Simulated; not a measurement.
## EuGe2: density of states with r2SCAN+U

EuGe2:

```
Eu Ge
1.0
     4.35825    0.00000    0.00000
    -2.17913    3.77436    0.00000
     0.00000    0.00000    4.29063
Eu Ge
1 2
Cartesian
  0.0000 0.0000 0.0000
  0.0000 2.5162 2.0778
  2.1791 1.2581 2.2128
```

The cell comes from a database or a generator and needn't be the stable form of this composition.

* Program: an electronic-structure code
* Task: density of states
* Functional: r2SCAN
* Potentials or basis: built-in PAW
* Cutoff: 500 eV (not typed: the program's choice for these potentials)
* k mesh: 5 × 5 × 5
* Occupations: fermi-dirac, width 0.05 eV
* Spin: collinear spin, ferromagnetic start
* Starting moments: [7.0, 0.0, 0.0] μB
* Hubbard terms: Eu f U = 6 eV
* Hubbard projectors: ortho-atomic (the default)
* Double counting: fll (the default)

* Pressure: 2.1 GPa
* Largest force: 0.039 eV/Å
* Band gap on the k mesh: none (metal or under the smearing width)
* Net moment: 7.04 μB per cell
* Absolute moment: 7.16 μB per cell
* Site moments: Eu +6.94; Ge -0.02 μB
* Density of states at the Fermi level: 1.03 states/eV per cell

Forces on the atoms (eV/Å):
```
Eu   0.000  0.000  0.000
Ge   0.000  0.000  0.039
Ge   0.000  0.000 -0.039
```

Stress tensor (GPa, compression positive):
```
1.53 0.00 0.00
0.00 1.53 0.00
0.00 0.00 3.34
```

Levels at points of the mesh, in eV from the Fermi level:
Spin up:
```csv
k point,band 23,band 24,band 25,band 26,band 27,band 28,band 29,band 30
"(0.00, 0.00, 0.00)",-2.32,-2.26,-1.87,-1.29,-0.04,2.24,2.24,3.82
```
Spin down:
| k point | band 17 | band 18 | band 19 | band 20 | band 21 | band 22 |
| --- | --- | --- | --- | --- | --- | --- |
| (0.00, 0.00, 0.00) | -2.65 | -2.65 | -1.67 | 0.54 | 2.23 | 2.23 |

States per cell in windows of 0.5 eV (zero at the Fermi level; states under -8 eV left out):
```
from (eV)    up  down
     -8.0  0.15  0.16
     -7.5  0.11  0.12
     -7.0  0.09  0.09
     -6.5  0.08  0.08
     -6.0  0.06  0.06
     -5.5  0.06  0.05
     -5.0  0.14  0.10
     -4.5  0.33  0.21
     -4.0  0.46  0.50
     -3.5  0.32  0.26
     -3.0  0.47  0.29
     -2.5  6.65  0.31
     -2.0  0.70  0.37
     -1.5  0.32  0.27
     -1.0  0.38  0.36
     -0.5  0.30  0.36
      0.0  0.28  0.25
      0.5  0.38  0.29
      1.0  0.31  0.37
      1.5  0.30  0.23
      2.0  0.30  0.31
      2.5  0.36  0.26
      3.0  0.51  0.31
      3.5  0.66  0.45
      4.0  0.52  0.57
      4.5  0.34  0.61
      5.0  0.03  0.72
      5.5  0.00  0.85
      6.0  0.00  0.77
      6.5  0.00  0.66
      7.0  0.00  0.62
      7.5  0.00  0.65
```

Eigenvalues of the final occupation matrices:
```csv
site,spin,trace,eigenvalues
site 1,1,6.96,0.99 0.99 0.99 1.00 1.00 1.00 1.00
site 1,2,0.01,0.00 0.00 0.00 0.00 0.00 0.00 0.00
```

Wall time 22 s on 2 threads of Arm Neoverse V2 (shared host), peak memory 0.61 GiB.

Caveat: the magnetic or orbital state may not be the lowest; spin-orbit coupling is left out, which moves the levels of the heavy elements; the PAW data sets come from PBE, with cores solved anew for the run's functional, which leaves a small shift of forces and pressure; the density of states is complete only up to the lowest level of the last band computed. The state reached can hang on the start; a lower one may exist.
